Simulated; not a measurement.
**Levels at Γ against strain in BP**

```yaml
crystal:
  lattice:
    - [0.00000, 2.26900, 2.26900]
    - [2.26900, 0.00000, 2.26900]
    - [2.26900, 2.26900, 0.00000]
  atoms:
    - { symbol: B, position: [0.00000, 0.00000, 0.00000] }
    - { symbol: P, position: [0.75000, 0.75000, 0.75000] }
```

Atoms are numbered in the order listed.

The cell is COD entry 9008835, as deposited and not checked against the literature; nothing was relaxed.

All numbers below come from an electronic-structure code, DFT, PBE, all-electron LAPW, scalar-relativistic.

Sampling and basis: a Γ-centred 15×15×15 k mesh, Fermi–Dirac smearing of 0.05 eV, basis error target 1 meV/atom, no spin polarisation.

The strain is applied along the Cartesian axes of the cell as listed (γ is the engineering shear, twice εxy = εyz = εzx). Fractional coordinates are held (clamped ions).

Only quantities that a quadratic follows smoothly over the whole series are listed; rougher ones are left out.

| γ | singlet less doublet of the top filled triplet at Γ (eV) |
| --- | --- |
| -0.0300 | 0.065 |
| -0.0200 | 0.054 |
| 0.0000 | 0.000 |
| 0.0100 | -0.043 |
| 0.0200 | -0.096 |
| 0.0300 | -0.159 |

(1) Fit the series and give the slopes at zero strain.

(2) One run, at γ = -0.0100, is withheld. Predict its row.

## Answers

(1) Least-squares fits y = p0 + p1 x + p2 x² to the rows give singlet less doublet of the top filled triplet at Γ (eV): p1 = -3.74, p2 = -52. These are clamped-ion slopes; letting the atoms relax inside the sheared cell changes them.

(2) The fits give 0.032; the run gave 0.032.

Timing: 7 timed runs behind this (inputs of 2 atoms) took 14 to 40 s of wall time each (median 30 s), on one thread of Intel Xeon Platinum 8375C (Ice Lake) or Intel Xeon Platinum 8488C (Sapphire Rapids), where recorded. Launch command of the longest: `dft run input.yaml --threads 1 --pin off --max-ram 3072MiB --backend cpu --events-out ev --progress --plain --runs-dir out`. Some hosts were shared, and the program was a development build.
